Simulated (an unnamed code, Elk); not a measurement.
# Where the states of Se lie

```xyz
3
Lattice="4.3662 0.0000 0.0000 -2.1831 3.7812 0.0000 0.0000 0.0000 4.9536" Properties=species:S:1:pos:R:3 pbc="T T T"
Se    0.9841    0.0000    1.6512
Se   -0.4921    0.8523    3.3024
Se    1.6910    2.9289    0.0000
```

The cell is COD entry 9012501, as deposited and not checked against the literature; nothing was relaxed.

These are results of DFT, TB-mBJ exchange potential with LDA correlation, all-electron APW+lo, Dirac cores, scalar-relativistic bands in Elk 11.2.3 with local patches, not measurements.

Settings: a Γ-centred 6×6×5 k mesh, Fermi–Dirac smearing of 0.0272 eV, R·Kmax = 8 on the mean sphere radius, lmax = 10, no spin polarisation; the unnamed code's LAPW agrees with Elk's plain run of this crystal within 0.15 eV in the gap (where the two part, Elk's levels and gaps are left out).

States per eV and cell, averaged over 0.6 eV, from -12.6 to 6.9 eV, with energies (bin centres) from the valence-band top; empty bins are left out. The partial columns, the largest 4 alone, are parts inside the muffin-tin spheres by angular momentum, or the part between the spheres (interstitial), summed over atoms of an element.

```csv
E (eV),total,interstitial,Se p,Se s,Se d
-12.4,0.83,0.26,0.04,0.52,0.01
-11.8,0.53,0.16,0.03,0.34,0.00
-11.3,0.85,0.25,0.04,0.56,0.01
-10.7,1.21,0.35,0.05,0.80,0.01
-10.1,1.05,0.30,0.04,0.71,0.00
-9.5,0.24,0.06,0.01,0.17,0.00
-9.0,0.01,0.00,0.00,0.00,0.00
-6.1,0.11,0.06,0.05,0.00,0.00
-5.5,1.46,0.75,0.68,0.02,0.02
-4.9,3.40,1.73,1.55,0.08,0.04
-4.3,1.96,0.99,0.88,0.07,0.02
-3.7,2.12,1.06,0.96,0.08,0.01
-3.2,1.31,0.65,0.60,0.05,0.01
-2.6,1.03,0.54,0.44,0.03,0.01
-2.0,2.82,1.43,1.29,0.07,0.03
-1.4,3.13,1.53,1.49,0.06,0.04
-0.9,2.52,1.17,1.28,0.04,0.02
-0.3,0.88,0.38,0.46,0.03,0.01
1.5,0.23,0.10,0.10,0.01,0.01
2.0,2.74,1.28,1.22,0.15,0.08
2.6,3.15,1.48,1.44,0.12,0.10
3.2,2.85,1.25,1.43,0.06,0.10
3.8,1.27,0.51,0.70,0.02,0.04
4.3,0.14,0.05,0.08,0.00,0.00
6.1,0.48,0.39,0.03,0.00,0.06
6.7,2.47,1.96,0.19,0.02,0.29
```

Which of the resolved shells contributes most in the top eV of the valence band?

Se p, with 51 % of all states there; Se s follows with 2 %.

Wall times with 3 atoms in the input: unnamed code, 44 s, on one thread (processor not recorded). Time covers all that its run computed. The unnamed code was a development build.
